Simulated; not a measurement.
## MnPt under changes of volume

One of the cells (14.656 Å³/atom); the others are scaled copies at fixed shape and fractional positions:

```
Pt Mn
1.0
     2.83000    0.00000    0.00000
     0.00000    2.83000    0.00000
     0.00000    0.00000    3.66000
Pt Mn
1 1
Direct
  0.50000 0.50000 0.50000
  0.00000 0.00000 0.00000
```

| Item | Value |
| --- | --- |
| Program | unnamed code |
| Functional | PBE |
| Potentials or basis | built-in PAW |
| Cutoff | 420 eV (not typed: the program's choice for these potentials) |
| k mesh | 9 × 9 × 7 |
| Occupations | fermi-dirac, width 0.05 eV |
| Spin | collinear spin, ferromagnetic start |
| Starting moments | [0.0, 4.0] μB |

```tsv
volume (Å³/atom)	energy over the lowest point (meV/atom)	pressure (GPa)	moment (μB per cell)
13.777	?	?	?
14.070	34.24	12.0	4.02
14.363	16.27	7.9	4.08
14.656	5.15	4.4	4.16
14.949	0.00	1.1	4.22
15.243	0.44	-1.8	4.27
15.536	5.98	-4.5	4.32
```

What does the run at 13.777 Å³/atom give?

Energy over the lowest point 60.48 meV/atom; pressure 16.6 GPa; moment 3.95 μB per cell.

Worked out: A Birch-Murnaghan fit of order 3 (a polynomial in V^(-2/3)) to the other rows has its minimum at 15.07 Å³/atom with B0 = V·E''(V) = 150 GPa and B' = 3.9 at fixed shape and positions, which overstates the stiffness. It gives 59.54 meV/atom at 13.777 Å³/atom, against the run's 60.48, and -dE/dV = 16.0 GPa, against 16.6. A parabola through the other rows of the moment, of slope 0.28 μB per Å³/atom there, extrapolates to 3.94 μB, against the run's 3.95.

Energies are extrapolated to zero smearing.

Run times: 7 timed runs behind this (PBE single point; inputs of 2 atoms) took 11 to 17 s of wall time each (median 14 s), on one thread of Intel Xeon at 2.3 GHz. Launch command: `dft run input.yaml --threads 1 --pin off --max-ram 3584MiB --backend cpu --events-out ev --progress --plain --runs-dir out`. The hosts were shared, and the program was a development build.
